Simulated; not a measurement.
**Ti₂FeNiSb₂ (R3m) under strain**

Ti₂FeNiSb₂ (R3m) from a database of computed structures, relaxed with r2SCAN. The symmetry is R3m (No. 160, trigonal); a = 4.176 Å, c = 20.228 Å in the conventional setting, 16.97 Å³ an atom. Ti is surrounded by 3 Fe at 2.55 Å and 1 Ni at 2.62 Å and 6 Sb at 2.88–2.96 Å; Ti is surrounded by 1 Fe at 2.39 Å and 3 Ni at 2.57 Å and 6 Sb at 2.92–3.01 Å; Fe is surrounded by 4 Ti at 2.39–2.55 Å and 4 Sb at 2.52–2.56 Å; Ni is surrounded by 4 Sb at 2.55–2.57 Å and 4 Ti at 2.57–2.62 Å; Sb is surrounded by 1 Fe at 2.56 Å and 3 Ni at 2.57 Å and 6 Ti at 2.96–3.01 Å; Sb is surrounded by 3 Fe at 2.52 Å and 1 Ni at 2.55 Å and 6 Ti at 2.88–2.92 Å.

The axes x, y and z are those of this cell:
```
Ti Fe Ni Sb
1.0
     2.08802    1.20552    6.74267
    -2.08802    1.20552    6.74267
     0.00000   -2.41104    6.74267
Ti Fe Ni Sb
2 1 1 2
Cartesian
  0.0000 0.0000 12.7084
  0.0000 0.0000 2.4471
  0.0000 0.0000 0.0574
  0.0000 0.0000 10.0917
  0.0000 0.0000 17.7261
  0.0000 0.0000 7.5393
```

Unstrained: PBE gives an indirect gap of 0.965 eV, from F to k = (0.281, -0.406, -0.406); the least direct gap is 1.035 eV at F. r2SCAN gives an indirect gap of 1.094 eV, from F to k = (0.281, -0.406, -0.406); the least direct gap is 1.247 eV at F. The HSE06 gap is indirect, 1.508 eV (Γ to k = (0.281, -0.406, -0.406)), below the direct gap of 1.685 eV at F. Meshes: PBE 8×8×8, r2SCAN 8×8×8, HSE06 4×4×4. Strains are changes of length per length. After each strain the atoms were relaxed again with r2SCAN within the symmetry that the strain leaves, so tilts or polar shifts that break it weren't tested; points keep the names that they have in the unstrained zone. The values are computed, spin-unpolarised, and not measurements.

Changes of the least gap in eV (an overlap counts as a negative gap):
```csv
strain,volume change (%),space group,PBE,r2SCAN,HSE06,"energy rise, r2SCAN (meV/atom)"
uniaxial -1.35 % along y,-1.3,Cm,-0.006,-0.005,+0.008,2.5
isotropic -5.99 % on every length,-16.9,R3m,+0.154,+0.172,+0.208,310.9
isotropic +1.75 % on every length,+5.3,R3m,-0.045,-0.048,-0.101,20.1
```

Uniaxial -1.35 % along y, other directions held. HSE06: the gap goes from 1.508 to 1.516 eV (+0.008 eV); the edges go from Γ → (0.281, -0.406, -0.406) to F → (0.276, -0.411, -0.411). Stress change with r2SCAN, compression positive: xx +1.32, yy +3.52, zz +1.34, yz -0.13 GPa.

Isotropic -5.99 % on every length. HSE06: the gap goes from 1.508 to 1.716 eV (+0.208 eV); the edges go from Γ → (0.281, -0.406, -0.406) to F → (0.245, -0.443, -0.443). Stress change with r2SCAN, compression positive: xx +41.01, yy +41.01, zz +41.16 GPa.

Isotropic +1.75 % on every length. HSE06: the gap goes from 1.508 to 1.407 eV (-0.101 eV); the edges go from Γ → (0.281, -0.406, -0.406) to Γ → (0.292, -0.396, -0.396). Stress change with r2SCAN, compression positive: xx -6.74, yy -6.74, zz -6.80 GPa.

No spin-orbit coupling is included; it can move band edges with weight on the heavy atoms by tenths of an eV.

Where an edge lies off the special points, it is a point of the mesh or the k point where a search put PBE's edge or least direct gap, reused for the other functionals, whose own edges may lie a little apart.

Coordinates of k points refer to the reciprocal vectors of the primitive cell of the runs.

The meshes of the hybrids are coarse, so their gaps aren't converged to the digits shown.

Wall time of the runs with 6 atoms in the input: PBE single point (4 runs), 13 to 31 s each; r2SCAN single point (4 runs), 37 to 81 s each; HSE06 single point (4 runs), 2.4 to 3.4 min each. They ran on 4 threads of Arm Neoverse V1. Launch command: `dft run input.yaml --threads 4 --pin off --max-ram 4608MiB --backend cpu --events-out ev --progress --plain --runs-dir out`. Each time covers all that its run computed. The hosts were shared, and the program was a development build.
